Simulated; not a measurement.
# RhPb: biaxial strain in the a-b plane

The task here is to estimate one member of a computed series from the others.

Program: an electronic-structure code. Level of theory: DFT r2SCAN, scalar-relativistic, plane waves, PAW. These are calculated values, not measurements.

2 further runs of the same task are left out: 2 set aside as unsound or not needed.

**The structure to begin with**

The structure is hexagonal, space group P6/mmm (No. 191). Conventional cell: a = 5.705 Å, b = 5.705 Å, c = 4.459 Å, α = 90.00°, β = 90.00°, γ = 120.00°. Rh (site symmetry mmm) is surrounded by 6 Pb at 2.77 to 2.85 Å and 4 Rh at 2.85 Å. Pb (site symmetry -6m2) has 6 Rh at 2.77 Å in its first shell of neighbours. Around Pb (site symmetry 6/mmm) lie 6 Rh at 2.85 Å.

Coordinates:

```
CELL_PARAMETERS angstrom
5.70485 0.00000 0.00000
-2.85243 4.94055 0.00000
0.00000 0.00000 4.45926
ATOMIC_POSITIONS crystal
Rh 0.50000 0.00000 0.00000
Rh 0.50000 0.50000 0.00000
Rh 0.00000 0.50000 0.00000
Pb 0.33333 0.66667 0.50000
Pb 0.66667 0.33333 0.50000
Pb 0.00000 0.00000 0.00000
```

This cell was relaxed beforehand with the same method: volume 20.95 Å³/atom, gap on the mesh none (metal).

The unstrained cell comes from an earlier run at this level (6 atoms, E(σ→0) -55009.2764 eV, gap none (metal)).

Set-up of the first run:

The input, input.yaml:

```yaml
crystal:
  lattice:
    - [5.590757756, 0.0, 0.0]
    - [-2.795378878, 4.8417382431, 0.0]
    - [0.0, 0.0, 4.5127682394]
  atoms:
    - { symbol: Rh, position: [0.5, 0.0, 0.0] }
    - { symbol: Rh, position: [0.5, 0.5, 0.0] }
    - { symbol: Rh, position: [0.0, 0.5, 0.0] }
    - { symbol: Pb, position: [0.3333333333, 0.6666666667, 0.5] }
    - { symbol: Pb, position: [0.6666666667, 0.3333333333, 0.5] }
    - { symbol: Pb, position: [0.0, 0.0, 0.0] }
basis:
  ecutwfc: 500
kpoints:
  mp_grid: { grid: [6, 6, 8] }
hamiltonian:
  xc: r2scan
scf:
  occupations: { method: gaussian, width: 0.1 }
output:
  forces: true
  stress: true
  eigenvalues: true
relax:
  adjacent_minimum: "off"
  f_tol: 0.008
  max_steps: 40
  cell: { stress_tol: 0.015, fix: [a, b, gamma] }
```

On the command line:

```sh
dft run input.yaml --threads 1 --pin off --max-ram 2560MiB --backend cpu --events-out ev --progress --plain --runs-dir out
```

Among the steps run: The cell strained by -2.0 %; The cell strained by +2.0 %; The cell strained by -4.0 %; The cell strained by +4.0 %; Strain -6.0 %; The cell strained by +6.0 %.

One table of the session follows, with a row left open; its other results are not shown here.

It belongs to the step «Energy and stress against strain (a metal throughout)». Lengths are those of the vectors of the cell that was run; stresses in GPa:

```
strain (%)  ΔE (meV/atom)  a (Å)  b (Å)  c (Å)
      -6.0          152.5  5.363  5.363  4.658
      -4.0           63.3  5.477  5.477  4.580
      -2.0              ?      ?      ?      ?
      +0.0            0.0  5.705  5.705  4.459
      +2.0           12.2  5.819  5.819  4.402
      +4.0           45.3  5.933  5.933  4.345
      +6.0           93.5  6.047  6.047  4.281
```

**Question.** Estimate the row for strain (%) = -2.0.

Worked estimate for «ΔE (meV/atom)». A straight line through the neighbours (-4.0, 63.3) and (0.0, 0.0) gives 63.3 + (0.0 − 63.3) × (-2.0 + 4.0) / (0.0 + 4.0) = 31.6; a parabola fitted to 4 rows on both sides gives 14.8.

**Answer.** ΔE (meV/atom): 14.4; a (Å): 5.591; b (Å): 5.591; c (Å): 4.516. In «ΔE (meV/atom)» the line misses by +17.2 and the parabola by +0.4.

ΔE is over the unstrained cell. Stress in GPa, positive in compression, on the Cartesian axes of the input. 

Wall-clock times with 6 atoms in the input: r2SCAN single point, 13 s; r2SCAN cell relaxation (7 runs), 58 s to 3 min each. They ran on one thread of Arm Neoverse V1 or Intel Xeon 6975P-C (Granite Rapids). Each time covers all that its run computed. The hosts were shared with other jobs. The program was a development build.
